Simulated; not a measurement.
# A sublattice moved along a line in MgSe

Method: DFT r2SCAN, scalar-relativistic, plane waves, PAW. Cutoff 500 eV, Γ-centred 8×8×8 k-points, Gaussian smearing of 0.05 eV. No spin polarisation. Energies are free energies at this smearing, counted from the undisturbed cell; pressure is positive in compression.

Zero of the scan (as given, not relaxed at this level; it stands at 0.8 GPa):

```yaml
crystal:
  lattice:
    - [0.00000, 2.72550, 2.72550]
    - [2.72550, 0.00000, 2.72550]
    - [2.72550, 2.72550, 0.00000]
  atoms:
    - { symbol: Mg, position: [0.00000, 0.00000, 0.00000] }
    - { symbol: Se, position: [0.50000, 0.50000, 0.50000] }
```

Every Mg atom is moved by x along the Cartesian unit vector (0.000, -0.707, -0.707); the cell and all other atoms stay fixed.

```
  x (Å)  ΔE (meV/cell) force along x on the moved atoms (eV/Å) pressure (GPa) gap on the mesh (eV)
-0.3000              ?                                     0.83             3.2                     ?
-0.1500           28.0                                     0.38             1.4                  2.51
 0.0000            0.0                                     0.00             0.8                  2.50
 0.0750            6.9                                    -0.19             0.9                  2.50
 0.2250           64.4                                    -0.59             2.1                  2.52
```

Give the withheld values.

ΔE (meV/cell) at x (Å) = -0.3000: 117.7; gap on the mesh (eV) at x (Å) = -0.3000: 2.53.

Cost: 5 of the runs behind this (r2SCAN single point; inputs of 2 atoms) took 4.3 to 14 s of wall time each (median 14 s), on one thread of Arm Neoverse V1 (where recorded). Some hosts were shared with other jobs. The program was a development build.
